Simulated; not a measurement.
All numbers below come from an electronic-structure code, DFT PBE, scalar-relativistic, plane waves, PAW. Settings: cutoff 420 eV, Γ-centred meshes spaced at most about 0.3 Å⁻¹, and about 0.25 Å⁻¹ or finer for metals (2π included), Gaussian smearing. No spin polarisation in the final relaxations.

All energies are static (0 K, no zero-point motion).

Two forms of InGaP2 were relaxed alike.

A.

```yaml
crystal:
  lattice:
    - [-2.35222, 2.85674, 3.96735]
    - [2.35222, -2.85674, 3.96735]
    - [2.35222, 2.85674, -3.96735]
  atoms:
    - { symbol: In, position: [0.00000, 0.50000, 0.50000] }
    - { symbol: Ga, position: [0.50000, 0.50000, 0.00000] }
    - { symbol: P, position: [0.63506, 0.13506, 0.50000] }
    - { symbol: P, position: [0.36494, 0.86494, 0.50000] }
```

B.

```yaml
crystal:
  lattice:
    - [2.02667, 1.17010, 6.64533]
    - [-2.02667, 1.17010, 6.64533]
    - [0.00000, -2.34019, 6.64533]
  atoms:
    - { symbol: In, position: [0.49947, 0.49947, 0.49947] }
    - { symbol: Ga, position: [0.99978, 0.99978, 0.99978] }
    - { symbol: P, position: [0.88051, 0.88051, 0.88051] }
    - { symbol: P, position: [0.37024, 0.37024, 0.37024] }
```

Question: Which would you expect to be lower, and how large is the difference?

Answer: B is lower, by 0.75 eV/atom. A has space group Immm (No. 71), 26.7 Å³/atom and no gap on its mesh; B has In and Ga ordered on zinc blende sites, space group R3m (No. 160), 23.6 Å³/atom and a gap of 0.53 eV. Counting P atoms around Ga and In (those within 1.25 times the shortest such distance or 1.15 times the sum of covalent radii), A has In 2, Ga 4 and B has In 4, Ga 4. A holds P–P pairs (shortest 2.14 Å); in B the shortest P–P distance is 3.90 Å. The denser one is the lower, and pressure would at first widen the difference. In A, In is surrounded by 2 Ga at 2.86 Å and 2 P at 2.90 Å; Ga has 4 P at 2.58 Å and 2 In at 2.86 Å; P has 1 P at 2.14 Å, 2 Ga at 2.58 Å and 1 In at 2.90 Å. In B, In has 4 P at 2.53–2.58 Å; around Ga lie 4 P at 2.38–2.45 Å; P on its first site has 1 Ga at 2.38 Å and 3 In at 2.53 Å; 1 more site not described. Origin: A was invented; B is a Materials Project cell, relaxed.

Kohn–Sham gaps at this level usually fall short of measured ones. Cells relaxed within their symmetry can be saddle points.

Of two of the runs behind this (PBE cell relaxation; inputs of 4 atoms), the shorter took 2.2 min of wall time and the longer 5.3 min, on one thread of Intel Xeon Platinum 8488C (Sapphire Rapids). Launch command: `dft run input.yaml --threads 1 --pin off --max-ram 2560MiB --backend cpu --events-out ev --progress --plain --runs-dir out`. The hosts were shared, so the times are rough. The program was a development build.
